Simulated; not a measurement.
# LiO (Pm-3m): notebook

Runs on LiO. Level: HSE06 form with a typed share of exact exchange. Tasks: single point.

All numbers are computed with an electronic-structure code; they aren't measurements. Logs are shortened: lines on timing, memory, paths and dates and some standing lists are left out, and cuts for length are marked.

### Step 1. The structure

It takes space group Pm-3m (No. 221, cubic). Conventional cell: a = 2.538 Å, b = 2.538 Å, c = 2.538 Å, α = 90.00°, β = 90.00°, γ = 90.00°. O (site symmetry m-3m) has 8 Li at 2.20 Å as nearest neighbours. Li (site symmetry m-3m) is surrounded by 8 O at 2.20 Å.

The cell comes from a database or a generator and needn't be the stable form of this composition.

### Step 2. Single point, HSE06 form with a typed share of exact exchange

input.yaml reads:

```yaml
crystal:
  lattice:
    - [2.538121, 0.0, 0.0]
    - [0.0, 2.538121, 0.0]
    - [0.0, 0.0, 2.538121]
  atoms:
    - { symbol: O, position: [0.0, 0.0, 0.0] }
    - { symbol: Li, position: [0.5, 0.5, 0.5] }
hamiltonian:
  xc: { exchange: pbe, correlation: pbe, exx: { coeff: 0.05, omega: 0.2 } }
  pseudopotentials: { kind: paw }
kpoints:
  mp_grid: { grid: [5, 5, 5] }
scf:
  occupations: { method: fermi_dirac, width: 0.05 }
output:
  forces: true
  stress: true
  eigenvalues: true
  write_density: true
  write_potential: true
  elf: true
  volumetric_format: npy
```

Potentials or basis: built-in PAW.

On the command line:

```sh
dft run input.yaml --threads 2 --pin off --max-ram 5632MiB --backend cpu --events-out ev --progress --plain --runs-dir out
```

Output:

```text
Warning: output.stress: scf.convergence.dr2_threshold = 1e-7 eV (the SCF's general default) is looser than the 2e-10 eV advised for a printed stress (1e-10 eV for each atom of the cell: 2). What an SCF threshold leaves in a stress goes as its square root, and in the free energy as the threshold itself, and one threshold admits the most on a small cell: of the crystals measured, under no hybrid functional and no lock of the moments, on runs that ended without the residual-converged pass, on stresses that held no estimate of that error, the worst erred by over 100 MPa in a component at 1e-7 eV an atom and by under 5 at 1e-10. Set scf.convergence.dr2_threshold to 2e-10 eV or tighter. The threshold is an SCF's pass mark: one that does not reach it within its budget of iterations ends unconverged, or closes short of it on a stop that the run arms, and scf.convergence.dr2_threshold's page says what that costs each kind of run
Warning: output.stress: scf.exx.energy_threshold = 1e-6 eV is looser than the 2e-8 eV advised for a stress under a hybrid functional (1e-8 eV for each atom of the cell: 2). Every SCF of the exchange loop can meet its threshold on dr2 while the loop round them stops early: no threshold on dr2 bounds what that leaves in the stress. Set scf.exx.energy_threshold to 2e-8 eV or tighter. The threshold is the loop's pass mark: a loop that does not reach it within its budget of cycles ends unconverged, and scf.exx.energy_threshold's page has the law
Warning: RAYON_NUM_THREADS=2 ignored (pool sized by the plan → 2); use --threads N
Engine: dft, x86_64-unknown-linux-gnu
Pseudopotentials: kind: paw
Pseudopotential: O, paw, valence charge 6, recommended cutoff 420 eV (normal), O.paw
Pseudopotential: Li, paw, valence charge 3, recommended cutoff 420 eV (normal), Li.paw
Functional definition: unnamed
  parameter a_1 = 0.05
  parameter omega_1 = 0.2/angstrom
  exchange = pbe_x + (-a_1)*pbe_x_sr(omega_1) + a_1*exact_x_sr(omega_1)
  correlation = pbe_c
Crystal: 2 atoms, lattice volume = 16.351 Å³
Basis set: ecut = 420 eV, 305 PW (Γ), exchange–correlation on 36×36×36 points (8 copies of the dense FFT grid, shifted against one another)
Bands: 9, of which v1, the nominal top of the filled ones, is band 5 counted from 1 (4 counted from 0)
Symmetry: 48 space group operations
Space group: Pm-3m (ITA 221), of the structure as read, at distance tolerance 2.5e-5 Å
k-points: 10 of 125
Non-local potential: O, projectors of the file, l = 0: 2, l = 1: 2, l = 2: 1
Non-local potential: Li, projectors of the file, l = 0: 3, l = 1: 2, l = 2: 1
PAW form: soft (Blöchl's): semilocal exchange-correlation on the pseudo side does not see the compensation charge
PAW frozen core: O, regenerated for the run's functional, and the local potential with it (the file was generated under x = pbe(κ = 0.804, μ = 0.2195149727645171), c = pbe(β = 0.06672455060314922))
PAW one-centre angular grid: O, 110 points (default); XC on 96 Gauss nodes
PAW one-centre angular grid: Li, 110 points (default); XC on 96 Gauss nodes
Initial density: superposition of atomic densities (neutral atoms: chi_scale 0, normalization atom), corrected by the library's trained network
Initial wavefunctions: pseudopotential atomic-orbital guess
Functional: x = pbe(κ = 0.804, μ = 0.2195149727645171), c = pbe(β = 0.06672455060314922), warm-up for x = pbe(κ = 0.804, μ = 0.2195149727645171) + 0.05 (exact − pbe) at short range (hse, ω = 0.2 Å⁻¹), c = pbe(β = 0.06672455060314922)
[... 17 lines left out ...]
SCF iter   2: F=—  HF=-771.454652 eV  |F-HF|=—  |Δ(HF+E_count)|=   1.54e-4  Δρ=5.13e-4  dr2=4.52e-5  ethr=3.29e-6  ⟨swp⟩=3.0  Hψ=175  notcnv=0
SCF iter   3: F=—  HF=-771.454651 eV  |F-HF|=—  |Δ(HF+E_count)|=   1.08e-6  Δρ=2.98e-4  dr2=5.41e-6  ethr=5.01e-7  ⟨swp⟩=2.7  Hψ=151  notcnv=0
SCF iter   4: F=—  HF=-771.454650 eV  |F-HF|=—  |Δ(HF+E_count)|=   1.38e-6  Δρ=1.34e-4  dr2=1.20e-6  ethr=6.01e-8  ⟨swp⟩=2.0  Hψ=141  notcnv=0
SCF iter   5: F=-771.454649 eV  HF=-771.454649 eV  |F-HF|=9.95e-9  |Δ(HF+E_count)|=   3.55e-7  Δρ=3.74e-6  dr2=3.25e-9  ethr=1.33e-8  ⟨swp⟩=2.0  Hψ=139  notcnv=0
SCF 2 converged in 5 iterations: F = -771.454649 eV  dr2 = 3.25e-9
hybrid outer 1: dexx = +1.182e-5 eV, tail = 2.69e-8 eV
Exchange kernel: α = 0.0500, screened, ω = 0.2000 Å⁻¹, Wigner–Seitz truncation, v(0) = 1063.6314 eV·Å³, q-mesh 5×5×5, nearest image of the exchange supercell L = 12.69 Å, pair-density grid 12×12×12, without the augmentation charges, whose exchange is taken in its separable form by FFT convolution over the k-point mesh (sized by the pseudopotential files, 18×18×18 at the most), smooth part of the exact exchange by density-matrix convolution
Frozen-core exchange: fock
SCF iter   1: F=—  HF=-771.454650 eV  |F-HF|=—  |Δ(HF+E_count)|=         —  Δρ=1.62e-5  dr2=2.30e-8  ethr=1.50e-9  ⟨swp⟩=5.8  Hψ=294  notcnv=0
preconditioner: auto → none  [insulator: Δε(μ)=0.189 eV  Ē_g=20.071 eV  σ=0.050 eV  W_gap=0.67  n_scr=0 (ndim 8)  ℏωp=24.3 eV  f_vac=0.000  D(μ)=0.98/eV (n_scr^D=6)]
SCF iter   2: F=-771.454650 eV  HF=-771.454650 eV  |F-HF|=1.77e-10  |Δ(HF+E_count)|=   7.86e-9  Δρ=1.68e-6  dr2=9.91e-11  ethr=2.56e-10  ⟨swp⟩=2.9  Hψ=163  notcnv=0
SCF 3 converged in 2 iterations: F = -771.454650 eV  dr2 = 9.91e-11
  Residual-converged pass: ⟨swp⟩=2.7  Hψ=145  notcnv=0  max |occ|·‖R‖ = 2.3e-6 eV (tolerance 2.4e-6 eV)  dr2=1.02e-10  dr2_onsite=1.59e-10  max |Δocc| = 7.3e-12
hybrid outer 2: dexx = +7.731e-11 eV, tail = 5.28e-10 eV, Δε = 6.30e-5 eV (about 1.16e-5 eV left of the loop's levels)
hybrid SCF converged: 2 outer / 7 inner (+5 warm-up), last move |dexx| = 7.73e-11 eV, tail = 5.28e-10 eV
Stability not checked: this state was not tested for a lower state beside it, because the functional holds exact exchange (a hybrid, or Hartree-Fock), whose exchange loop this test does not read (fock_operator; see scf.lower_state_search)
Free energy (F): -771.454650 eV
Frozen-core exchange: fock
Harris-Foulkes:  -771.454650 eV  (|F-HF|=1.77e-10)
Internal energy: -771.446654 eV  (E = F + TS)
E sigma→0 (E₀):  -771.450652 eV
Entropy (-TS):   -0.007996 eV (-3.998 meV/atom)
Fermi energy:    3.426405 eV
--- Per-component energies (eV) ---
  E_band       = -101.448848
  E_kinetic    = 193.643885
  E_local      = -396.514223  (includes V_loc(G=0)·N_el)
  E_nonlocal   = 15.022438
  E_hartree    = 122.183321
  E_xc         = -80.727992
  E_vxc        = -102.912896  (∫ρ·V_xc dr)
  E_exx        = -5.893291  (= α·E_x^exact, valence–valence)
  E_paw        = -175.081806  (= ΣΔE_a)
  E_vpaw       = -43.270381  (= ΣTr[D̂ρ^β])
  E_aug_tail   = 0.002293  (compensation charges beyond the density's cutoff)
  E_ewald      = -444.075927
  E_core_change = -0.005351  (= ΣΔE_core)
  E_smearing   = -0.007996  (= −TS)
  E_closure    = 0.000000  (closes the sum)
  Σ components = -771.454650   (vs F -771.454650, Δ=-1.14e-13)
--- Forces (eV/Å), atoms counted from 1 ---
  atom   1  O     -0.00000000     0.00000000     0.00000000
  atom   2  Li     0.00000000     0.00000000     0.00000000
  max |Σ_I F_I| component: 5.19e-30 eV/Å
--- Stress (GPa, compression-positive) ---
       -6.609996      -0.000000       0.000000
        0.000000      -6.609996       0.000000
       -0.000000       0.000000      -6.609996
  P = ⅓ Tr σ = -6.6100 GPa (-66.100 kbar)
--- Band table (eV; the first three rows and the last of 10) ---
  k-point 0: bands = ["-40.4994", "-14.6412", "3.1677", "3.1677", "3.1677", "12.3161", "20.8319", "20.8319", "24.4538"]
  k-point 1: bands = ["-40.4810", "-14.3746", "1.5243", "3.3763", "3.3763", "12.9518", "19.2184", "21.7549", "23.9794"]
  k-point 2: bands = ["-40.4511", "-13.8874", "-0.6320", "3.7319", "3.7319", "13.2109", "18.4828", "23.0730", "23.0730"]
  k-point 9: bands = ["-40.3723", "-12.2427", "0.7917", "1.0376", "1.0376", "14.2578", "14.2578", "14.4872", "27.2368"]
```

rho_z.tsv:

```text
# z_ang	rho[e/angstrom^3]
# format = dft-planar-average/11
# lattice	2.538121000	0.000000000	0.000000000
# lattice	0.000000000	2.538121000	0.000000000
# lattice	0.000000000	0.000000000	2.538121000
# sites	2
# site	8	0.000000000	0.000000000	0.000000000
# site	3	1.269060500	1.269060500	1.269060500
0.000000	1.062367e0
0.141007	9.914158e-1
0.282013	8.030389e-1
0.423020	5.683420e-1
0.564027	3.708000e-1
0.705034	2.550073e-1
[... 10 lines left out ...]
2.256108	8.030389e-1
2.397114	9.914158e-1
```

It took 6 s on 2 threads of Intel Xeon Platinum 8259CL at 2.50GHz (Skylake/Cascade Lake), shared host; peak memory 0.51 GiB.

What came out:

| Item | Value |
| --- | --- |
| Free energy | -771.4546 eV |
| Pressure | -6.6 GPa |
| Band gap on the k mesh | none (metal or under the smearing width) |

Levels at points of the mesh, in eV from the Fermi level:
```
           k point  band 1  band 2  band 3  band 4  band 5  band 6  band 7  band 8  band 9
(0.00, 0.00, 0.00)  -43.93  -18.07   -0.26   -0.26   -0.26    8.89   17.41   17.41   21.03
```

Caveat: the k mesh is coarse (spacing up to 0.50 Å⁻¹), so the values aren't converged, least of all with exact exchange; the pressure holds a Pulay correction of +0.7 GPa for the finite cutoff; an odd number of electrons without spin polarisation forces a metal; a magnetic or distorted state may lie lower; the PAW data sets come from PBE, with cores solved anew for the run's functional, which leaves a small shift of forces and pressure; the thresholds are loose for stress.

### Step 3. Single point, HSE06 form with a typed share of exact exchange

input.yaml, as its differences from that of step 2:

```diff
@@ -9,3 +9,3 @@
 hamiltonian:
-  xc: { exchange: pbe, correlation: pbe, exx: { coeff: 0.05, omega: 0.2 } }
+  xc: { exchange: pbe, correlation: pbe, exx: { coeff: 0.1, omega: 0.2 } }
   pseudopotentials: { kind: paw }
@@ -19,5 +19 @@
   eigenvalues: true
-  write_density: true
-  write_potential: true
-  elf: true
-  volumetric_format: npy
```

Potentials or basis: built-in PAW.

On the command line:

```sh
dft run input.yaml --threads 2 --pin off --max-ram 5632MiB --backend cpu --events-out ev --progress --plain --runs-dir out
```

Output:

```text
Warning: output.stress: scf.convergence.dr2_threshold = 1e-7 eV (the SCF's general default) is looser than the 2e-10 eV advised for a printed stress (1e-10 eV for each atom of the cell: 2). What an SCF threshold leaves in a stress goes as its square root, and in the free energy as the threshold itself, and one threshold admits the most on a small cell: of the crystals measured, under no hybrid functional and no lock of the moments, on runs that ended without the residual-converged pass, on stresses that held no estimate of that error, the worst erred by over 100 MPa in a component at 1e-7 eV an atom and by under 5 at 1e-10. Set scf.convergence.dr2_threshold to 2e-10 eV or tighter. The threshold is an SCF's pass mark: one that does not reach it within its budget of iterations ends unconverged, or closes short of it on a stop that the run arms, and scf.convergence.dr2_threshold's page says what that costs each kind of run
Warning: output.stress: scf.exx.energy_threshold = 1e-6 eV is looser than the 2e-8 eV advised for a stress under a hybrid functional (1e-8 eV for each atom of the cell: 2). Every SCF of the exchange loop can meet its threshold on dr2 while the loop round them stops early: no threshold on dr2 bounds what that leaves in the stress. Set scf.exx.energy_threshold to 2e-8 eV or tighter. The threshold is the loop's pass mark: a loop that does not reach it within its budget of cycles ends unconverged, and scf.exx.energy_threshold's page has the law
Warning: RAYON_NUM_THREADS=2 ignored (pool sized by the plan → 2); use --threads N
Engine: dft, x86_64-unknown-linux-gnu
Pseudopotentials: kind: paw
Pseudopotential: O, paw, valence charge 6, recommended cutoff 420 eV (normal), O.paw
Pseudopotential: Li, paw, valence charge 3, recommended cutoff 420 eV (normal), Li.paw
Functional definition: unnamed
  parameter a_1 = 0.1
  parameter omega_1 = 0.2/angstrom
  exchange = pbe_x + (-a_1)*pbe_x_sr(omega_1) + a_1*exact_x_sr(omega_1)
  correlation = pbe_c
Crystal: 2 atoms, lattice volume = 16.351 Å³
Basis set: ecut = 420 eV, 305 PW (Γ), exchange–correlation on 36×36×36 points (8 copies of the dense FFT grid, shifted against one another)
Bands: 9, of which v1, the nominal top of the filled ones, is band 5 counted from 1 (4 counted from 0)
Symmetry: 48 space group operations
Space group: Pm-3m (ITA 221), of the structure as read, at distance tolerance 2.5e-5 Å
k-points: 10 of 125
[... 45 lines left out ...]
Frozen-core exchange: fock
Harris-Foulkes:  -771.251528 eV  (|F-HF|=1.63e-10)
Internal energy: -771.244138 eV  (E = F + TS)
E sigma→0 (E₀):  -771.247833 eV
Entropy (-TS):   -0.007390 eV (-3.695 meV/atom)
Fermi energy:    3.268616 eV
--- Per-component energies (eV) ---
  E_band       = -105.294382
  E_kinetic    = 193.708044
  E_local      = -396.223542  (includes V_loc(G=0)·N_el)
  E_nonlocal   = 14.761041
  E_hartree    = 122.064424
  E_xc         = -77.433467
  E_vxc        = -98.561888  (∫ρ·V_xc dr)
  E_exx        = -11.788304  (= α·E_x^exact, valence–valence)
  E_paw        = -172.247997  (= ΣΔE_a)
  E_vpaw       = -39.532589  (= ΣTr[D̂ρ^β])
  E_aug_tail   = 0.002283  (compensation charges beyond the density's cutoff)
  E_ewald      = -444.075927
  E_core_change = -0.010693  (= ΣΔE_core)
  E_smearing   = -0.007390  (= −TS)
  E_closure    = 0.000000  (closes the sum)
  Σ components = -771.251528   (vs F -771.251528, Δ=1.14e-13)
--- Forces (eV/Å), atoms counted from 1 ---
  atom   1  O     -0.00000000     0.00000000    -0.00000000
  atom   2  Li     0.00000000    -0.00000000    -0.00000000
  max |Σ_I F_I| component: 1.25e-30 eV/Å
--- Stress (GPa, compression-positive) ---
       -7.504887       0.000000       0.000000
        0.000000      -7.504887       0.000000
       -0.000000       0.000000      -7.504887
  P = ⅓ Tr σ = -7.5049 GPa (-75.049 kbar)
--- Band table (eV; the first three rows and the last of 10) ---
  k-point 0: bands = ["-41.2424", "-15.2298", "2.9855", "2.9855", "2.9855", "12.4261", "20.9505", "20.9505", "24.6750"]
  k-point 1: bands = ["-41.2239", "-14.9586", "1.2849", "3.2149", "3.2149", "13.0724", "19.3923", "21.8789", "24.1869"]
  k-point 2: bands = ["-41.1938", "-14.4635", "-0.9347", "3.6014", "3.6014", "13.3313", "18.6855", "23.2563", "23.2563"]
  k-point 9: bands = ["-41.1149", "-12.7933", "0.5200", "0.7671", "0.7671", "14.3789", "14.3789", "14.6167", "27.4544"]
```

It took 6.6 s on 2 threads of Intel Xeon Platinum 8259CL at 2.50GHz (Skylake/Cascade Lake), shared host; peak memory 0.5 GiB.

Results:

| Quantity | Value |
| --- | --- |
| Free energy | -771.2515 eV |
| Pressure | -7.5 GPa |
| Band gap on the k mesh | none (metal or under the smearing width) |

Levels at points of the mesh, in eV from the Fermi level:
```tsv
k point	band 3	band 4	band 5	band 6	band 7	band 8
(0.00, 0.00, 0.00)	-0.28	-0.28	-0.28	9.16	17.68	17.68
```

Caveat: the k mesh is coarse (spacing up to 0.50 Å⁻¹), so the values aren't converged, least of all with exact exchange; the pressure holds a Pulay correction of +0.7 GPa for the finite cutoff; an odd number of electrons without spin polarisation forces a metal; a magnetic or distorted state may lie lower; the PAW data sets come from PBE, with cores solved anew for the run's functional, which leaves a small shift of forces and pressure; the thresholds are loose for stress.

[end of part 1 of 2]
